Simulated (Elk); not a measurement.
## Polar Kerr spectrum of NaVSe₂ (R-3m)

```xyz
4
Lattice="1.8815 1.0863 6.7705 -1.8815 1.0863 6.7705 0.0000 -2.1726 6.7705" Properties=species:S:1:pos:R:3 pbc="T T T"
Na    0.0000    0.0000   10.1558
V     0.0000    0.0000    0.0000
Se    0.0000    0.0000    5.3600
Se    0.0000    0.0000   14.9517
```

The source of the geometry is a structure from the Materials Project; atoms and cell stay fixed.

Functional, mesh and filling: LDA, 8×8×8 k mesh, Fermi–Dirac smearing of 0.05 eV. Elk is version 11.2.3 with local patches, all-electron APW+lo. Site moments are integrated in spheres about the atoms. Seed fields start moments on V2↑.

Spin–orbit coupling is on, with moments along z. The ground state is converged again, to looser thresholds, on a 12×12×12 mesh, where the moments are read and the optical conductivity of independent particles is summed with a Lorentzian width of 0.4 eV and a Drude term of the same width. θ + iε = −σxy/(σxx √(1 + 4πiσxx/ω)) for light along z, polarised along x, and the spin magnetisation along +z, which has the majority spins' angular momentum along −z.

| ħω (eV) | rotation θ (°) | ellipticity ε (°) | Re σxx (10¹⁵ s⁻¹) | ω Im σxy (10³⁰ s⁻²) |
| --- | --- | --- | --- | --- |
| 0.40 | +0.303 | -0.078 | 1.73 | -0.022 |
| 0.70 | +0.454 | +0.178 | 1.47 | -0.051 |
| 1.00 | +0.279 | +0.579 | 1.27 | -0.075 |
| 1.30 | -0.202 | +0.579 | 1.35 | -0.103 |
| 1.60 | -0.319 | +0.287 | 1.63 | -0.095 |
| 1.90 | -0.295 | +0.176 | 1.99 | -0.089 |
| 2.20 | -0.272 | +0.149 | 2.37 | -0.091 |
| 2.49 | -0.351 | +0.121 | 2.73 | -0.076 |
| 2.79 | -0.385 | -0.017 | 3.03 | +0.048 |
| 3.09 | -0.307 | -0.124 | 3.32 | +0.165 |
| 3.39 | -0.224 | -0.119 | 3.71 | +0.197 |
| 3.69 | -0.246 | -0.133 | 4.01 | +0.281 |
| 3.99 | -0.185 | -0.220 | 4.09 | +0.365 |
| 4.29 | -0.049 | -0.202 | 3.95 | +0.221 |
| 4.59 | -0.003 | -0.073 | 3.77 | +0.059 |
| 4.89 | -0.093 | +0.041 | 3.57 | +0.059 |
| 5.19 | -0.245 | +0.020 | 3.28 | +0.205 |
| 5.49 | -0.350 | -0.105 | 3.02 | +0.329 |
| 5.79 | -0.325 | -0.307 | 2.95 | +0.421 |
| 6.09 | -0.177 | -0.404 | 3.03 | +0.419 |
| 6.39 | -0.040 | -0.419 | 3.15 | +0.383 |
| 6.68 | +0.085 | -0.373 | 3.32 | +0.305 |
| 6.98 | +0.147 | -0.267 | 3.59 | +0.182 |

Problem. What spin and orbital moments go with this spectrum?

Solution. Site moments (μB): Na1 0.00, V2 1.84, Se3 -0.06, Se4 -0.06. Cell moment 2.00 μB. Orbital moments in the spheres (μB, signed like the spin moments): Na1 0.000, V2 -0.100, Se3 -0.004, Se4 -0.004.

Elk makes no search for lower states. An unnamed-code run of the same cell ends with similar spin moments, but no second code checked the orbital moments or the optical spectrum, which moves with the basis, the empty states and the mesh. The magnetic state is the one that this cell and start allow. It needn't be the compound's measured order, which may need a larger cell or be absent.

Time and hardware: the Elk run behind this (4 atoms in its input) took 22 min of wall time on 2 threads of Arm Neoverse V2. Command: `OMP_NUM_THREADS=2 elk`. The host was shared, so the time is rough.
